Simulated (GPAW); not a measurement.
The system is InPd.

```
In Pd
1.0
     3.27188    0.00000    0.00000
     0.00000    3.27188    0.00000
     0.00000    0.00000    3.27188
In Pd
1 1
Direct
  0.00000 0.00000 0.00000
  0.50000 0.50000 0.50000
```

The cell comes from a database or a generator and needn't be the stable form of this composition.

```yaml
Program: GPAW 26.7.0
Task: relaxation of cell and atoms
Functional: PBEsol
Dispersion: D3(BJ)
Potentials_or_basis: PAW data sets generated in the run's folder for this functional
Cutoff: 600 eV
Basis: pw
k_mesh: 8 × 8 × 8
Occupations: fermi-dirac, width 0.05 eV
Spin: no spin polarisation
```

At the start: pressure -8.1 GPa; volume 17.51 Å³/atom.

Task: Where does the relaxation end?

Result: Over 4 steps the energy falls by 27.5 meV/atom and the volume is 16.49 Å³/atom (-5.8 %); space group Pm-3m (No. 221, to 0.05 Å).

Step by step:
| step | energy change (eV) | largest force (eV/Å) | pressure (GPa) | volume (Å³) |
| --- | --- | --- | --- | --- |
| 1 | 0.0000 | 0.0000 | -8.09 | 35.03 |
| 2 | -0.0285 | 0.0000 | -5.85 | 34.37 |
| 3 | -0.0545 | 0.0000 | 0.79 | 32.81 |
| 4 | -0.0549 | 0.0000 | -0.06 | 32.98 |

Final structure:
```yaml
crystal:
  lattice:
    - [3.20703, 0.00000, 0.00000]
    - [0.00000, 3.20703, 0.00000]
    - [0.00000, 0.00000, 3.20703]
  atoms:
    - { symbol: In, position: [0.00000, 0.00000, 0.00000] }
    - { symbol: Pd, position: [0.50000, 0.50000, 0.50000] }
```

Caveat: the real-space grid changes only in steps as the cell moves; pairwise dispersion overbinds metals, which lowers pressure and volume.

The PBEsol+D3(BJ) cell relaxation behind this (2 atoms in its input) took 53 s (wall time) on one thread of Arm Neoverse V2. The host was shared, so the time is rough.
